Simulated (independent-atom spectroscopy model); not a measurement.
Simulated for a thin foil from relativistic binary-encounter-Bethe cross sections with tabulated yields, Coster-Kronig feeding and branching; no absorption or detector response. Only a fixed set of main lines is modelled (Kα, Kβ; from Sc Lℓ, Lη, Lα, Lβ1-4,6,15, Lγ1-3; from Gd Mα and Mβ, which are rough), and Siegbahn partners within 80 eV are merged at their weighted mean. Lines under 0.5 % are left out. Conditions: 120 keV beam, spectrum up to 10 keV.

Task: Every element of the compound shows at least one peak. Which elements are present, and in what ratio?

```csv
energy (keV),relative intensity
0.525,100.0
1.522,52.9
1.570,13.7
1.582,2.6
1.649,0.98
1.806,66.1
1.837,51.8
1.872,28.4
1.901,16.0
1.943,3.9
6.545,1.3
7.411,29.0
7.604,0.89
8.313,2.3
8.402,12.0
8.537,3.1
8.646,18.8
8.757,4.9
9.780,2.1
9.845,1.2
```

In this model the signal per atom, relative to the largest, is 0.315 for the peak at 0.525, 1.00 for the peak at 1.522, 0.625 for the peak at 1.806, 0.980 for the peak at 1.837.

Result: Sr₂YbReO₆. Assignments: 0.525 O Kα1,2, 1.522 Yb Mα1,2, 1.570 Yb Mβ, 1.582 Sr Lℓ, 1.649 Sr Lη, 1.806 Sr Lα1,2, 1.837 Re Mα1,2, 1.872 Sr Lβ1, 1.901 Re Mβ, 1.943 Sr Lβ3,4, 6.545 Yb Lℓ, 7.411 Yb Lα1,2, 7.604 Re Lℓ, 8.313 Yb Lβ4, 8.402 Yb Lβ1, 8.537 Yb Lβ3, 8.646 Re Lα1,2, 8.757 Yb Lβ2,15, 9.780 Yb Lγ1, 9.845 Re Lβ4. Intensity over signal per atom gives O 100.0/0.315 ≈ 320, Yb 52.9/1.00 ≈ 53, Sr 66.1/0.625 ≈ 110, Re 51.8/0.980 ≈ 53, in the ratio 6 : 1 : 2 : 1.
